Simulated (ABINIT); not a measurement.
The system is YN.

```
Y N
1.0
     0.00000    2.43850    2.43850
     2.43850    0.00000    2.43850
     2.43850    2.43850    0.00000
Y N
1 1
Cartesian
  0.0000 0.0000 0.0000
  2.4385 2.4385 2.4385
```

Base run:

- Program: ABINIT 10.8.3 (patched build)
- Functional: PBE
- Potentials or basis: JTH PAW PBE v2.0
- Cutoff: 707 eV
- k mesh: 9 × 9 × 9
- Occupations: fermi-dirac, width 0.05 eV
- Spin: no spin polarisation

Its results: band gap on the k mesh 0.24 eV, indirect (least direct gap 0.64 eV); pressure 2.9 GPa.

**Question.** After a change of settings the same cell gave: band gap on the k mesh 0.16 eV, indirect (least direct gap 0.56 eV); pressure -2.2 GPa. Which change was it?
A. functional from PBE to LDA; potentials or basis from JTH PAW PBE v2.0 to JTH PAW LDA v2.0
B. potentials or basis from JTH PAW PBE v2.0 to PseudoDojo NC SR PBE v0.4.1 standard; cutoff from 707 eV to 952 eV; k mesh from 9 × 9 × 9 to 7 × 7 × 7
C. functional from PBE to PBEsol

**Answer.** C.

PBEsol binds more tightly than PBE, so the same cell stands under less pressure.

Caveats: the PAW data sets were made with another functional, which shifts forces and pressure a little (some runs).

Not every run made on this cell is shown here.

Time and hardware: 5 timed runs behind this (inputs of 2 atoms) took 6.1 s to 5.4 min of wall time each (median 63 s), on 1 to 4 threads or MPI ranks of Arm Neoverse V1 or Intel Xeon Platinum 8259CL (Skylake/Cascade Lake). Among them: PBE single point, 6.1 s on 4 MPI ranks; PBEsol band structure, 66 s on one thread. Each time covers all that its run computed. The hosts were shared, so the times are rough.
